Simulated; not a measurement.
# PtSeS: the effect of functional

PtSeS:

```
Pt Se S
1.0
     3.68248    0.00000    0.00000
    -1.84124    3.18912    0.00000
     0.00000    0.00000    5.42638
Pt Se S
1 1 1
Cartesian
  0.0000 2.1261 0.0438
  0.0000 0.0000 4.1331
  1.8412 1.0630 1.2495
```

The cell comes from a database or a generator and needn't be the stable form of this composition.

Alike in all runs:

```yaml
Program: an electronic-structure code
Task: band structure
Potentials_or_basis: all-electron LAPW, scalar-relativistic
Cutoff: 288 eV (chosen from the basis error)
Basis_error_allowed: 0.002 eV/atom
k_mesh: 8 × 8 × 5
Occupations: fermi-dirac, width 0.05 eV
Spin: no spin polarisation
```

```tsv
functional	gap on the mesh (eV)	pressure (GPa)	largest force (eV/Å)
PBE	0.54	-0.6	0.19
LDA	0.47	-7.4	0.65
PBEsol	0.50	-5.0	0.50
r2SCAN	?	?	?
```

Q: What does the run with functional r2SCAN give?

A: gap on the mesh 0.67 eV; pressure -2.9 GPa; largest force 0.36 eV/Å.

Caveats: spin-orbit coupling is left out, which moves the levels of the heavy elements; this functional lacks dispersion, which binds the layers, so the pressure and a relaxed spacing across them are unreliable (some runs); the mesh misses the band edges, which the band path finds closer together (some runs).

Wall times with 3 atoms in the input: LDA band structure, 28 s; PBE band structure, 30 s; PBEsol band structure, 33 s; r2SCAN band structure, 40 s. They ran on 2 threads of Intel Xeon Platinum 8375C (Ice Lake). This isn't a like-for-like benchmark. The hosts were shared, so the times are rough. The program was a development build.
